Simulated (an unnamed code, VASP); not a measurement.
One calculation of KHO, two programs

Contents of INCAR:

```
SYSTEM = KHO
PREC = Accurate ; ENCUT = 520
EDIFF = 1E-8 ; ISMEAR = 1
SIGMA = 0.005 ; LREAL = .False.
LASPH = .True. ; NELM = 80
ALGO = Fast ; ISIF = 2
LWAVE = .False. ; LCHARG = .False.
GGA = PE ; LEFG = .True.
NBANDS = 44
```

The input KPOINTS:

```
Automatic mesh
0
Gamma
  5 6 3
  0 0 0
```

File POSCAR:

```
KHO
1.0
    5.6468308475      0.0000000000      0.0000000000
    0.0000000000      3.9682970100      0.0000000000
   -3.0203102286      0.0000000000      7.2477770861
K H O
4 4 4
Direct
    0.7203001900      0.2463696100      0.4348291900
    0.7203001900      0.2536303900      0.9348291900
    0.2796998100      0.7536303900      0.5651708100
    0.2796998100      0.7463696100      0.0651708100
    0.0664402800      0.3874935400      0.2655636400
    0.0664402800      0.1125064600      0.7655636400
    0.9335597200      0.6125064600      0.7344363600
    0.9335597200      0.8874935400      0.2344363600
    0.2073538700      0.2289432700      0.2874023700
    0.2073538700      0.2710567300      0.7874023700
    0.7926461300      0.7710567300      0.7125976300
    0.7926461300      0.7289432700      0.2125976300
```

Input for the unnamed code:

```yaml
crystal:
  lattice:
    - [5.6468308475, 0.0, 0.0]
    - [0.0, 3.96829701, 0.0]
    - [-3.0203102286, 0.0, 7.2477770861]
  atoms:
    - { symbol: K, position: [0.72030019, 0.24636961, 0.43482919] }
    - { symbol: K, position: [0.72030019, 0.25363039, 0.93482919] }
    - { symbol: K, position: [0.27969981, 0.75363039, 0.56517081] }
    - { symbol: K, position: [0.27969981, 0.74636961, 0.06517081] }
    - { symbol: H, position: [0.06644028, 0.38749354, 0.26556364] }
    - { symbol: H, position: [0.06644028, 0.11250646, 0.76556364] }
    - { symbol: H, position: [0.93355972, 0.61250646, 0.73443636] }
    - { symbol: H, position: [0.93355972, 0.88749354, 0.23443636] }
    - { symbol: O, position: [0.20735387, 0.22894327, 0.28740237] }
    - { symbol: O, position: [0.20735387, 0.27105673, 0.78740237] }
    - { symbol: O, position: [0.79264613, 0.77105673, 0.71259763] }
    - { symbol: O, position: [0.79264613, 0.72894327, 0.21259763] }
kpoints:
  mp_grid: { grid: [5, 6, 3] }
scf:
  occupations: { method: cold, width: 0.005 }
  mixing: { algorithm: msr1, beta: 0.2, ndim: 2 }
hamiltonian:
  xc: pbe
  pseudopotentials: { kind: paw }
output:
  forces: true
  stress: true
  populations: true
  efg:
    quadrupole_moments_barn: { K: 0.0603, H: 0.00285783, O: -0.02558 }
    contact_densities: true
```

The cell comes from a database or a generator and needn't be the stable form of this composition.

Alike in both runs: task electric field gradients; functional PBE; k mesh 5 × 6 × 3; no spin polarisation.

```csv
,VASP,unnamed code
version,VASP 6.6.1,unnamed code
potentials or method,"VASP PAW PBE potentials, release 64 (K_sv, H, O)","plane-wave PAW, scalar-relativistic"
plane-wave cutoff (eV),520,420
occupations,"methfessel-paxton of order 1, width 0.005 eV","cold, width 0.005 eV"
valence electrons in the cell,64,64
```

The unnamed code gave:

* gap on the k mesh at the Fermi level (eV): 3.99
* pressure (GPa): 2.2
* largest component of the traceless stress (GPa): 0.28
* rms of the force components (eV/Å): 0.149
* Vzz of the field gradient on the site that differs most (V/Å²): 114.2

**Question.** Which values does VASP return?

**Answer.** gap on the k mesh at the Fermi level (eV): 3.98; pressure (GPa): 2.4; largest component of the traceless stress (GPa): 0.37; rms of the force components (eV/Å): 0.205; Vzz of the field gradient on the site that differs most (V/Å²): 112.6.

Atom by atom the forces differ by 0.057 eV/Å (rms over components).

Caveats: an odd mesh through Γ misses points on the zone boundary, where band edges often lie. Expect the measured gap to be larger: semilocal functionals such as PBE lack the derivative discontinuity.

How long it took:

- unnamed code: 23 s of wall time on 1 thread of an Intel Xeon Platinum 8375C (Ice Lake), started by `dft run input.yaml --threads 1 --pin off --max-ram 2560MiB --backend cpu --events-out ev --progress --plain --runs-dir out`.

Each time is that of a single run on a host shared with other jobs, which can slow it. A time includes anything else that the run computed. The unnamed code was a development build. These times show the scale of the cost.
